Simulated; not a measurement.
# AlP: strain and displacement

```yaml
crystal:
  lattice:
    - [0.00000, 2.72550, 2.72550]
    - [2.72550, 0.00000, 2.72550]
    - [2.72550, 2.72550, 0.00000]
  atoms:
    - { symbol: Al, position: [0.00000, 0.00000, 0.00000] }
    - { symbol: P, position: [0.75000, 0.75000, 0.75000] }
```

Atom numbers follow the list: Al1, P2.

Conventional cell: a = 5.451 Å, b = 5.451 Å, c = 5.451 Å, α = 90.00°, β = 90.00°, γ = 90.00°. Around Al (atom 1) lie 4 P at 2.36 Å. P (atom 2) has 4 Al at 2.36 Å as nearest neighbours.

The cell is COD entry 9008831, as deposited and not checked against the literature; nothing was relaxed. It is an old determination, and later ones may differ.

Level of theory: DFT, PBE, all-electron LAPW, scalar-relativistic.

Numerical set-up: a Γ-centred 12×12×12 k mesh, Fermi–Dirac smearing of 0.03 eV, basis error target 0.5 meV/atom, no spin polarisation.

The unchanged cell is at 2.68 GPa, so energy changes include a term −P ΔV where the volume moves.

Semilocal functionals give too small gaps.

x, y and z are the Cartesian axes of the cell as listed; fractional coordinates follow a strain, and an engineering shear is twice the off-diagonal strain component.

(1) One change gave: energy change +2 meV/atom; stress change (xx, yy, zz, yz, xz, xy) -5.53, -5.53, -3.71, 0.00, 0.00, 0.00 GPa, compression positive; gap on the k mesh 1.57 → 1.50 eV. Which change was it?
A. equal xy, yz and zx engineering shear strains of -1 %
B. x and y strained by +3 %, z held
C. atom 2 (P) moved by (0.0566, 0.0566, 0.0000) Å

Results:

(1) B. For equal xy, yz and zx engineering shear strains of -1 %: energy change +2 meV/atom; stress change (xx, yy, zz, yz, xz, xy) 0.03, 0.03, 0.03, 0.94, 0.94, 0.94 GPa, compression positive; change of the force on P2 (-0.094, -0.094, -0.094) eV/Å; gap on the k mesh 1.57 → 1.53 eV. For atom 2 (P) moved by (0.0566, 0.0566, 0.0000) Å: energy change +17 meV/atom; stress change (xx, yy, zz, yz, xz, xy) 0.17, 0.17, 0.35, 2.01, 2.01, 0.27 GPa, compression positive; change of the force on P2 (-0.589, -0.589, -0.102) eV/Å; gap on the k mesh 1.57 → 1.34 eV.

Timing: 4 timed runs behind this (inputs of 2 atoms) took 20 to 82 s of wall time each, on one thread of Arm Neoverse V2 (where recorded). Launch command of the longest: `dft run input.yaml --threads 1 --pin off --max-ram 2048MiB --backend cpu --events-out ev --progress --plain --runs-dir out`. Some hosts were shared, so the times are rough. The program was a development build.
